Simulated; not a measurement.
## Notes on WCl$_{6}$

```xyz
7
Lattice="3.0176 5.2267 0.0000 -3.0176 5.2267 0.0000 -3.0176 1.7422 5.5118" Properties=species:S:1:pos:R:3 pbc="T T T"
W     0.0000    0.0000    0.0000
Cl   -2.1274    6.7686    1.3228
Cl    1.2372    5.2267    1.3228
Cl   -2.1274    3.6848    1.3228
Cl   -0.8902    5.4270    4.1890
Cl   -4.2549    6.9689    4.1890
Cl   -0.8902    8.5108    4.1890
```

Level: PBE, no spin polarisation; 420 eV; 6×6×6 Γ-centred mesh; fermi-dirac occupations (width 0.1 eV); the program, fixed geometry.

Question: Is there a gap, and of what kind?

Answer: The gap is 1.86 eV, indirect (the least direct gap found is 1.93 eV).

Question: What do density and ELF say about some of the short contacts?

Answer: W–Cl at 2.22 Å: least valence density 0.86 e/Å³ and ELF 0.41 there. These are pseudo-fields; inside the PAW spheres they differ from the all-electron ones.

Question: Where is the largest force?

Answer: The largest is on Cl3 (and as large on other atoms): 2.04 eV/Å, components (-1.82, -0.03, 0.90). It makes 170° with the line to a nearest neighbour, W1 at 2.22 Å, pointing away from it.

Question: Is it stable against the elements?

Answer: -0.81 eV an atom against the elements' usual phases (free molecules for gases, crystals otherwise, with no correction for O₂ or N₂), so it is bound against them; other compounds may still compete. Relaxing would lower it.

Origin: a database entry at a rescaled volume. Caveats: no spin-orbit coupling, which can shift this gap by tenths of an eV; forces this large suggest misplaced atoms in the database entry; atoms or cell far from equilibrium.

The run behind this (7 atoms in its input) took 63 s of wall time on one thread (processor not recorded). The program was a development build.
